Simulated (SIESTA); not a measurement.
## Bi2Te2S (Tetradymite): equation of state with PBEsol

Bi2Te2S (Tetradymite):

```xyz
5
Lattice="2.1627 1.2486 10.0236 -2.1627 1.2486 10.0236 0.0000 -2.4973 10.0236" Properties=species:S:1:pos:R:3 pbc="T T T"
Bi    0.0000    0.0000   11.7877
Bi    0.0000    0.0000   18.2830
Te    0.0000    0.0000   23.6958
Te    0.0000    0.0000    6.3750
S     0.0000    0.0000    0.0000
```

| Quantity | Value |
| --- | --- |
| Program | SIESTA 5.4.2 |
| Task | equation of state |
| Functional | PBEsol |
| Potentials or basis | PseudoDojo 0.4 standard (PBEsol files) |
| Basis | DZP (energy shift 0.003 Ry; two zetas on semicore shells) |
| Grid cutoff | 500 Ry |
| Energy shift | 0.003 Ry |
| k mesh | 5 × 5 × 5 |
| Occupations | fermi-dirac, width 0.05 eV |
| Spin | no spin polarisation |

```yaml
Equilibrium_volume: "30.56 Å³/atom (rough: see the caveat)"
Bulk_modulus_at_fixed_shape_and_positions: 59 GPa (rough)
```

Energy against volume, from the lowest point:
```tsv
volume (Å³/atom)	energy (meV/atom)
30.533	0.00
31.183	2.28
31.832	9.09
32.482	20.03
33.132	34.58
33.781	52.38
34.431	73.08
```

All runs of the series together: 38 min on 1 thread of Arm Neoverse V2, with other jobs on the host.

Caveat: the minimum lies near or beyond the end of the volumes run; the cell was scaled at fixed shape and fractional positions, which overstates the stiffness of a crystal with free parameters, most of all of layers and chains; the basis of atomic orbitals isn't converged, which shifts pressures, moduli and gaps.
